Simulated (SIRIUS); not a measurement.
# In2Au (Fm-3m) in SIRIUS: equation of state

How stiff is In2Au in PBEsol, and what volume does it want? The cell is scaled to several volumes.

All numbers are computed with SIRIUS 7.12.0; they aren't measurements. Logs are shortened: lines on timing, memory, paths and dates and some standing lists are left out, and cuts for length are marked. The log counts tension as positive stress, the text compression.

**1. Starting point**

Symmetry: Fm-3m, No. 225, cubic system. Conventional cell: a = 6.502 Å, b = 6.502 Å, c = 6.502 Å, α = 90.00°, β = 90.00°, γ = 90.00°. Au (site symmetry m-3m) has 8 In at 2.82 Å as nearest neighbours. In (site symmetry -43m) has 4 Au at 2.82 Å as nearest neighbours.

**2. Equation of state, PBEsol, 21.53 Å³/atom (volume scaled by 0.94)**

Contents of sirius.json:

```json
{
  "control": {
    "processing_unit": "cpu",
    "std_evp_solver_name": "lapack",
    "gen_evp_solver_name": "lapack",
    "verbosity": 2,
    "print_forces": false,
    "ortho_rf": true,
    "use_second_variation": true,
    "rmt_max": 3.0,
    "num_bands_to_print": 24,
    "save_wf": true
  },
  "parameters": {
    "electronic_structure_method": "full_potential_lapwlo",
    "xc_functionals": ["XC_GGA_X_PBE_SOL", "XC_GGA_C_PBE_SOL"],
    "core_relativity": "dirac",
    "valence_relativity": "iora",
    "num_fv_states": 48,
    "smearing": "fermi_dirac",
    "smearing_width": 0.0018374661,
    "pw_cutoff": 20,
    "gk_cutoff": 3.52,
    "lmax_apw": 11,
    "lmax_rho": 8,
    "lmax_pot": 8,
    "num_mag_dims": 0,
    "auto_rmt": 0,
    "ngridk": [7, 7, 7],
    "shiftk": [0, 0, 0],
    "num_dft_iter": 80,
    "energy_tol": 1e-07,
    "density_tol": 1e-05,
    "use_symmetry": true
  },
  "settings": {"tol_ne": 1e-10},
  "iterative_solver": {"type": "exact"},
  "mixer": {"type": "anderson", "beta": 0.5, "max_history": 8},
  "unit_cell": {
    "lattice_vectors": [[0.0, 6.0180868975, 6.0180868975], [6.0180868975, 0.0, 6.0180868975], [6.0180868975, 6.0180868975, 0.0]],
    "atom_types": ["Au", "In"],
    "atom_files": {"Au": "Au.json", "In": "In.json"},
    "atoms": {"Au": [[0.0, 0.0, 0.0]], "In": [[0.75, 0.75, 0.75], [0.25, 0.25, 0.25]]}
  }
}
```

Contents of Au.json:

```json
{
  "name": "gold",
  "symbol": "Au",
  "number": 79,
  "mass": 196.966569,
  "rmin": 1e-06,
  "rmt": 2.61,
  "nrmt": 800,
  "rinf": 13.44,
  "core": "1s2s2p3s3p3d4s4p4d",
  "valence": [
    {"basis": [{"enu": 0.08, "dme": 0, "n": 0, "auto": 0}, {"enu": 0.08, "dme": 1, "n": 0, "auto": 0}]},
    {"l": 0, "n": 1, "basis": [{"enu": 0.18, "dme": 0, "n": 0, "auto": 0}]},
    {"l": 1, "n": 2, "basis": [{"enu": 0.18, "dme": 0, "n": 0, "auto": 0}]},
    {"l": 2, "n": 3, "basis": [{"enu": 0.18, "dme": 0, "n": 0, "auto": 0}]},
    {"l": 3, "n": 4, "basis": [{"enu": 0.18, "dme": 0, "n": 0, "auto": 0}]},
    {"l": 4, "n": 5, "basis": [{"enu": 0.18, "dme": 0, "n": 0, "auto": 0}]}
  ],
  "lo": [
    {"l": 0, "basis": [{"enu": 0.18, "dme": 0, "n": 0, "auto": 0}, {"enu": 0.18, "dme": 1, "n": 0, "auto": 0}]},
    {
      "l": 0,
      "basis": [{"enu": -3.5744, "dme": 0, "n": 5, "auto": 1}, {"enu": -3.5744, "dme": 1, "n": 5, "auto": 1}]
    },
    {
      "l": 0,
      "basis": [{"enu": -3.5744, "dme": 1, "n": 5, "auto": 1}, {"enu": 0.18, "dme": 0, "n": 0, "auto": 0}]
    },
    {"l": 0, "basis": [{"enu": 0.18, "dme": 0, "n": 0, "auto": 0}, {"enu": 2.5288, "dme": 0, "n": 0, "auto": 0}]},
    {"l": 1, "basis": [{"enu": 0.18, "dme": 0, "n": 0, "auto": 0}, {"enu": 0.18, "dme": 1, "n": 0, "auto": 0}]},
    {
      "l": 1,
      "basis": [{"enu": -1.7979, "dme": 0, "n": 5, "auto": 1}, {"enu": -1.7979, "dme": 1, "n": 5, "auto": 1}]
    },
    {
      "l": 1,
      "basis": [{"enu": -1.7979, "dme": 1, "n": 5, "auto": 1}, {"enu": 0.18, "dme": 0, "n": 0, "auto": 0}]
    },
    {"l": 1, "basis": [{"enu": 0.18, "dme": 0, "n": 0, "auto": 0}, {"enu": 2.8811, "dme": 0, "n": 0, "auto": 0}]},
    {"l": 2, "basis": [{"enu": 0.18, "dme": 0, "n": 0, "auto": 0}, {"enu": 0.18, "dme": 1, "n": 0, "auto": 0}]},
    {"l": 2, "basis": [{"enu": 0.18, "dme": 1, "n": 0, "auto": 0}, {"enu": 0.18, "dme": 2, "n": 0, "auto": 0}]},
    {"l": 2, "basis": [{"enu": 0.18, "dme": 0, "n": 0, "auto": 0}, {"enu": 2.47, "dme": 0, "n": 0, "auto": 0}]},
    {"l": 3, "basis": [{"enu": 0.18, "dme": 0, "n": 0, "auto": 0}, {"enu": 0.18, "dme": 1, "n": 0, "auto": 0}]},
    {
      "l": 3,
      "basis": [{"enu": -2.6091, "dme": 0, "n": 4, "auto": 1}, {"enu": -2.6091, "dme": 1, "n": 4, "auto": 1}]
    },
    {
      "l": 3,
      "basis": [{"enu": -2.6091, "dme": 1, "n": 4, "auto": 1}, {"enu": 0.18, "dme": 0, "n": 0, "auto": 0}]
    },
    {"l": 3, "basis": [{"enu": 0.18, "dme": 0, "n": 0, "auto": 0}, {"enu": 3.5857, "dme": 0, "n": 0, "auto": 0}]},
    {"l": 4, "basis": [{"enu": 0.18, "dme": 0, "n": 0, "auto": 0}, {"enu": 0.18, "dme": 1, "n": 0, "auto": 0}]},
    {"l": 4, "basis": [{"enu": 0.18, "dme": 0, "n": 0, "auto": 0}, {"enu": 2.9985, "dme": 0, "n": 0, "auto": 0}]}
  ],
  "free_atom": [... radial grid and density of the free atom, the start of the SCF ...]
}
```

Contents of In.json:

```json
{
  "name": "indium",
  "symbol": "In",
  "number": 49,
  "mass": 114.818,
  "rmin": 1e-06,
  "rmt": 2.51,
  "nrmt": 800,
  "rinf": 19.56,
  "core": "1s2s2p3s3p3d",
  "valence": [
    {"basis": [{"enu": 0.08, "dme": 0, "n": 0, "auto": 0}, {"enu": 0.08, "dme": 1, "n": 0, "auto": 0}]},
    {"l": 0, "n": 1, "basis": [{"enu": 0.1242, "dme": 0, "n": 0, "auto": 0}]},
    {"l": 1, "n": 2, "basis": [{"enu": 0.18, "dme": 0, "n": 0, "auto": 0}]},
    {"l": 2, "n": 3, "basis": [{"enu": 0.18, "dme": 0, "n": 0, "auto": 0}]},
    {"l": 3, "n": 4, "basis": [{"enu": 0.18, "dme": 0, "n": 0, "auto": 0}]}
  ],
  "lo": [
    {
      "l": 0,
      "basis": [{"enu": 0.1242, "dme": 0, "n": 0, "auto": 0}, {"enu": 0.1242, "dme": 1, "n": 0, "auto": 0}]
    },
    {
      "l": 0,
      "basis": [{"enu": -4.0973, "dme": 0, "n": 4, "auto": 1}, {"enu": -4.0973, "dme": 1, "n": 4, "auto": 1}]
    },
    {
      "l": 0,
      "basis": [{"enu": -4.0973, "dme": 1, "n": 4, "auto": 1}, {"enu": 0.1242, "dme": 0, "n": 0, "auto": 0}]
    },
    {
      "l": 0,
      "basis": [{"enu": 0.1242, "dme": 0, "n": 0, "auto": 0}, {"enu": 2.6638, "dme": 0, "n": 0, "auto": 0}]
    },
    {"l": 1, "basis": [{"enu": 0.18, "dme": 0, "n": 0, "auto": 0}, {"enu": 0.18, "dme": 1, "n": 0, "auto": 0}]},
    {
      "l": 1,
      "basis": [{"enu": -2.5847, "dme": 0, "n": 4, "auto": 1}, {"enu": -2.5847, "dme": 1, "n": 4, "auto": 1}]
    },
    {
      "l": 1,
      "basis": [{"enu": -2.5847, "dme": 1, "n": 4, "auto": 1}, {"enu": 0.18, "dme": 0, "n": 0, "auto": 0}]
    },
    {"l": 1, "basis": [{"enu": 0.18, "dme": 0, "n": 0, "auto": 0}, {"enu": 3.1006, "dme": 0, "n": 0, "auto": 0}]},
    {"l": 2, "basis": [{"enu": 0.18, "dme": 0, "n": 0, "auto": 0}, {"enu": 0.18, "dme": 1, "n": 0, "auto": 0}]},
    {
      "l": 2,
      "basis": [{"enu": -0.4103, "dme": 0, "n": 4, "auto": 1}, {"enu": -0.4103, "dme": 1, "n": 4, "auto": 1}]
    },
    {
      "l": 2,
      "basis": [{"enu": -0.4103, "dme": 1, "n": 4, "auto": 1}, {"enu": 0.18, "dme": 0, "n": 0, "auto": 0}]
    },
    {"l": 2, "basis": [{"enu": 0.18, "dme": 0, "n": 0, "auto": 0}, {"enu": 3.4815, "dme": 0, "n": 0, "auto": 0}]},
    {"l": 3, "basis": [{"enu": 0.18, "dme": 0, "n": 0, "auto": 0}, {"enu": 0.18, "dme": 1, "n": 0, "auto": 0}]},
    {"l": 3, "basis": [{"enu": 0.18, "dme": 0, "n": 0, "auto": 0}, {"enu": 2.9419, "dme": 0, "n": 0, "auto": 0}]}
  ],
  "free_atom": [... radial grid and density of the free atom, the start of the SCF ...]
}
```

Contents of sirius_start.json:

```json
{
  "control": {
    "processing_unit": "cpu",
    "std_evp_solver_name": "lapack",
    "gen_evp_solver_name": "lapack",
    "verbosity": 1,
    "print_forces": false,
    "ortho_rf": true,
    "use_second_variation": true,
    "rmt_max": 3.0,
    "num_bands_to_print": 24,
    "save_wf": false
  },
  "parameters": {
    "electronic_structure_method": "full_potential_lapwlo",
    "xc_functionals": ["XC_LDA_X", "XC_LDA_C_PW"],
    "core_relativity": "dirac",
    "valence_relativity": "iora",
    "num_fv_states": 48,
    "smearing": "fermi_dirac",
    "smearing_width": 0.0055123983,
    "pw_cutoff": 20,
    "gk_cutoff": 2.82,
    "lmax_apw": 11,
    "lmax_rho": 8,
    "lmax_pot": 8,
    "num_mag_dims": 0,
    "auto_rmt": 0,
    "ngridk": [3, 3, 3],
    "shiftk": [0, 0, 0],
    "num_dft_iter": 30,
    "energy_tol": 0.01,
    "density_tol": 0.05,
    "use_symmetry": true
  },
  "settings": {"tol_ne": 1e-10},
  "iterative_solver": {"type": "exact"},
  "mixer": {"type": "anderson", "beta": 0.5, "max_history": 8},
  "unit_cell": {
    "lattice_vectors": [[0.0, 6.0180868975, 6.0180868975], [6.0180868975, 0.0, 6.0180868975], [6.0180868975, 6.0180868975, 0.0]],
    "atom_types": ["Au", "In"],
    "atom_files": {"Au": "Au.json", "In": "In.json"},
    "atoms": {"Au": [[0.0, 0.0, 0.0]], "In": [[0.75, 0.75, 0.75], [0.25, 0.25, 0.25]]}
  }
}
```

Potentials or basis: all-electron FP-LAPW, apw+lo standard.

Command:

```
$ OMP_NUM_THREADS=1 sirius.scf --input=sirius_start.json --output=start.json
$ OMP_NUM_THREADS=1 sirius.scf --input=sirius.json --output=output.json --task=1
```

The log of the run:

```text
[info] SIRIUS version : 7.12.0
[info] number of MPI ranks           : 1
[info] MPI grid                      : 1 1
[info] maximum number of OMP threads : 1
[fft] FFT context for density and potential
[fft] =====================================
[fft]   plane wave cutoff                     : 20
[fft]   grid size                             : 60 60 60   total : 216000
[fft]   grid limits                           : -29 30   -29 30   -29 30
[fft]   number of G-vectors within the cutoff : 58887
[fft]   number of G-shells                    : 1522
[fft] FFT context for coarse grid
[fft] =====================================
[fft]   plane wave cutoff                     : 7.04
[fft]   grid size                             : 24 24 24   total : 13824
[fft]   grid limits                           : -11 12   -11 12   -11 12
[fft]   number of G-vectors within the cutoff : 2637
[fft]   number of G-shells                    : 96
[unit cell] lattice vectors
[unit cell]   a1 :       0.0000000000      6.0180868975      6.0180868975
[unit cell]   a2 :       6.0180868975      0.0000000000      6.0180868975
[unit cell]   a3 :       6.0180868975      6.0180868975      0.0000000000
[unit cell] reciprocal lattice vectors
[unit cell]   b1 :      -0.5220251397      0.5220251397      0.5220251397
[unit cell]   b2 :       0.5220251397     -0.5220251397      0.5220251397
[unit cell]   b3 :       0.5220251397      0.5220251397     -0.5220251397
[unit cell] unit cell volume :       435.91855858 [a.u.^3]
[unit cell] 1/sqrt(omega)    :         0.04789579
[unit cell] MT volume        :       206.95171653 (47.47%)
[unit cell] IT volume        :       228.96684206 (52.53%)
[unit cell] number of atom types : 2
[unit cell] type id : 0 symbol : Au mt_radius :   2.610000 num_atoms : 1
[unit cell] type id : 1 symbol : In mt_radius :   2.510000 num_atoms : 2
[unit cell] total number of atoms : 3
[unit cell] number of symmetry classes : 2
[... 408 lines left out ...]
[diagonalize] ik:   17   -3.976952   -3.976946   -3.657558   -2.666864   -2.666314   -2.666314   -2.666314   -2.665885   -2.665885   -2.665885   -2.452517   -2.452484   -2.452412   -2.452351   -2.452279   -2.452246   -1.867839   -1.867834   -1.867828   -0.281370   -0.280331   -0.277411   -0.276328   -0.275166
[diagonalize] ik:   18   -3.976954   -3.976945   -3.657558   -2.666864   -2.666314   -2.666314   -2.666314   -2.665885   -2.665885   -2.665885   -2.452532   -2.452528   -2.452471   -2.452292   -2.452233   -2.452231   -1.867842   -1.867832   -1.867827   -0.283215   -0.282968   -0.278813   -0.275140   -0.274653
[diagonalize] ik:   19   -3.976950   -3.976948   -3.657558   -2.666864   -2.666314   -2.666314   -2.666314   -2.665885   -2.665885   -2.665885   -2.452539   -2.452521   -2.452415   -2.452347   -2.452241   -2.452223   -1.867839   -1.867835   -1.867827   -0.281026   -0.280884   -0.280482   -0.277398   -0.274071
[generate_core_charge_density] atom class : 0
[generate_core_charge_density]   n,l,k : 1 0 1  energy :       -2962.81104574
[generate_core_charge_density]   n,l,k : 2 0 1  energy :        -522.11501571
[generate_core_charge_density]   n,l,k : 2 1 1  energy :        -500.63971312
[generate_core_charge_density]   n,l,k : 2 1 2  energy :        -433.20401853
[generate_core_charge_density]   n,l,k : 3 0 1  energy :        -122.98492355
[generate_core_charge_density]   n,l,k : 3 1 1  energy :        -113.33990843
[generate_core_charge_density]   n,l,k : 3 1 2  energy :         -98.45882667
[generate_core_charge_density]   n,l,k : 3 2 2  energy :         -82.46135066
[generate_core_charge_density]   n,l,k : 3 2 3  energy :         -79.26242557
[generate_core_charge_density]   n,l,k : 4 0 1  energy :         -26.43938944
[generate_core_charge_density]   n,l,k : 4 1 1  energy :         -22.32879199
[... 39 lines left out ...]
[find] valence_eval_sum               :    -104.71116622
[find] core_eval_sum                  :  -18691.05755469
[find] kinetic energy                 :   34230.63396846
[find] enuc                           :  -38290.50447143
[find] <rho|V^{XC}>                   :    -888.27796049
[find] <rho|E^{XC}>                   :    -674.94529059
[find] <mag|B^{XC}>                   :       0.00000000
[find] <rho|V^{H}>                    :  -52138.12472888
[find] smearing (-TS)                 :      -0.00032645
[find] SCF correction                 :       0.00001090
[find] Total energy                   :  -30803.87814710 (Ha),  -61607.75629420 (Ry)
[find] Free energy (E-TS)             :  -30803.87847355 (Ha),  -61607.75694710 (Ry)
[find] band gap (eV)                  :       0.00000000
[find] Efermi                         :       0.27596457
[find] iteration : 8, RMS (target) : 9.9330e-07 (1.0000e-05) , energy difference (target) : -8.8083e-08 (1.0000e-07)
[find] converged after 9 SCF iterations!
[find] Charges and magnetic moments
[find] --------------------------------------------------------------------------------
[find] atom      charge    core leakage
[find] --------------------------------------------------------------------------------
[find]    0   77.993634    1.253777e-08
[find]    1   47.244791    3.567838e-10
[find]    2   47.244791    3.567838e-10
[find] total core leakage    : 1.32513332e-08
[find] interstitial charge   : 4.516778
[find] total charge          : 176.999993
[find] Energy
[find] --------------------------------------------------------------------------------
[find] valence_eval_sum               :    -104.71116622
[find] core_eval_sum                  :  -18691.05755469
[find] kinetic energy                 :   34230.63396846
[find] enuc                           :  -38290.50447143
[find] <rho|V^{XC}>                   :    -888.27796049
[find] <rho|E^{XC}>                   :    -674.94529059
[find] <mag|B^{XC}>                   :       0.00000000
[find] <rho|V^{H}>                    :  -52138.12472888
[find] smearing (-TS)                 :      -0.00032645
[find] SCF correction                 :       0.00001090
[find] Total energy                   :  -30803.87814710 (Ha),  -61607.75629420 (Ry)
[find] Free energy (E-TS)             :  -30803.87847355 (Ha),  -61607.75694710 (Ry)
[find] band gap (eV)                  :       0.00000000
[find] Efermi                         :       0.27596457
```

It took 77 s on 1 thread of AMD EPYC 9R45 (Zen 5), shared host; peak memory 0.63 GiB.

What came out:

- Free energy: -838216.2350 eV
- Band gap on the k mesh: none (metal or under the smearing width)
- All electrons inside the program's atomic spheres: Au 77.99; In 47.24 (radii Au 2.61, In 2.51 bohr)

(Part 1 of 4 ends here.)
